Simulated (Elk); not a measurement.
# PbS (Galena) under changes of volume

One of the cells (26.086 Å³/atom); the others are scaled copies at fixed shape and fractional positions:

```
Pb S
1.0
     0.00000    2.96575    2.96575
     2.96575    0.00000    2.96575
     2.96575    2.96575    0.00000
Pb S
1 1
Direct
  0.00000 0.00000 0.00000
  0.50000 0.50000 0.50000
```

| Item | Value |
| --- | --- |
| Program | Elk 11.2.3 (patched build) |
| Functional | LDA |
| Potentials or basis | APW+lo converged |
| rgkmax | 10 |
| k mesh | 8 × 8 × 8 |
| Occupations | fermi-dirac, width 0.05 eV |
| Spin | no spin polarisation |

| volume (Å³/atom) | energy over the lowest point (meV/atom) | gap on the mesh (eV) |
| --- | --- | --- |
| 24.521 | 1.64 | 0.01 |
| 25.042 | 0.00 | 0.08 |
| 25.564 | 2.57 | 0.16 |
| 26.086 | 9.01 | 0.23 |
| 26.607 | 18.92 | 0.30 |
| 27.129 | ? | ? |
| 27.651 | 47.85 | 0.42 |

Q: What does the run at 27.129 Å³/atom give?

A: Energy over the lowest point 31.99 meV/atom; gap on the mesh 0.36 eV.

Worked out: A Birch-Murnaghan fit of order 3 (a polynomial in V^(-2/3)) to the other rows has its minimum at 24.98 Å³/atom with B0 = V·E''(V) = 63 GPa and B' = 3.9. It gives 31.96 meV/atom at 27.129 Å³/atom, against the run's 31.99.

Energies are extrapolated to zero smearing.

Caveats: spin-orbit coupling is left out, which as a rule narrows the gap of such compounds by several tenths of an eV; some core charge leaks from the spheres.

A mesh can miss the band edges.

Run times: 7 timed runs behind this (LDA equation of state; inputs of 2 atoms) took 22 to 24 s of wall time each (median 22 s), on 2 threads of Intel Xeon 6975P-C (Granite Rapids). Launch command: `OMP_NUM_THREADS=2 elk`. The hosts were shared, so the times are rough.
